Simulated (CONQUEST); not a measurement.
The system is YSi.

```
Y Si
1.0
     3.83365    0.00000    0.00000
     0.00000    4.28660    0.00000
     0.00000    0.00000   10.56755
Y Si
4 4
Direct
  0.25000 0.00000 0.14063
  0.25000 0.50000 0.64063
  0.75000 0.00000 0.85937
  0.75000 0.50000 0.35937
  0.25000 0.00000 0.42448
  0.25000 0.50000 0.92448
  0.75000 0.00000 0.57552
  0.75000 0.50000 0.07552
```

The cell is a database's computed one.

- Program: CONQUEST 1.3
- Task: single point
- Functional: PBEsol
- Potentials or basis: PseudoDojo NC PBEsol, DZP, grid cutoff 120 Ha
- k mesh: 7 × 6 × 3
- Occupations: fermi-dirac, width 0.05 eV
- Spin: no spin polarisation

On this cell: pressure -2.0 GPa; largest force 0.167 eV/Å; band gap on the k mesh none (metal or under the smearing width).

The same run follows on a disturbed copy (atoms moved at random, drawn with an rms of 0.05 Å):

```
CELL_PARAMETERS angstrom
3.83365 0.00000 0.00000
0.00000 4.28660 0.00000
0.00000 0.00000 10.56755
ATOMIC_POSITIONS crystal
Y 0.25064 0.00488 0.13889
Y 0.25064 0.50488 0.63889
Y 0.74376 0.49822 0.36408
Y 0.74376 0.99822 0.86408
Si 0.24338 0.00484 0.42763
Si 0.24338 0.50484 0.92763
Si 0.73582 0.00798 0.57718
Si 0.73582 0.50798 0.07718
```

Problem. What does the disturbed cell give?

Solution. The energy (extrapolated to zero smearing) moves by +7.1 meV/atom; pressure -1.7 GPa; largest force 0.486 eV/Å; band gap on the k mesh none (metal or under the smearing width).

Forces in eV/Å, atoms in the order of the input:
```
Y   -0.286  0.036  0.392
Y   -0.286  0.036  0.392
Y    0.017  0.239 -0.319
Y    0.017  0.239 -0.319
Si  -0.078 -0.128 -0.378
Si  -0.078 -0.128 -0.378
Si   0.348 -0.142  0.293
Si   0.348 -0.142  0.293
```

Stress tensor (GPa, compression positive):
```
-1.35 -0.02  0.01
-0.02 -2.23 -0.24
 0.01 -0.24 -1.51
```

The forces don't sum to zero, so they hold noise of the program's grid.

Caveats: the box holds several primitive cells, so bands are folded and the points are those of the box's own zone; the basis of atomic orbitals isn't converged, which shifts pressures, moduli and gaps.

Run times: two timed runs behind this (PBEsol single point) took 2.4 min of wall time each, on one thread of Intel Xeon 6975P-C (Granite Rapids). Launch command: `OMP_NUM_THREADS=1 Conquest`. The hosts were shared with other jobs, which can slow a run.
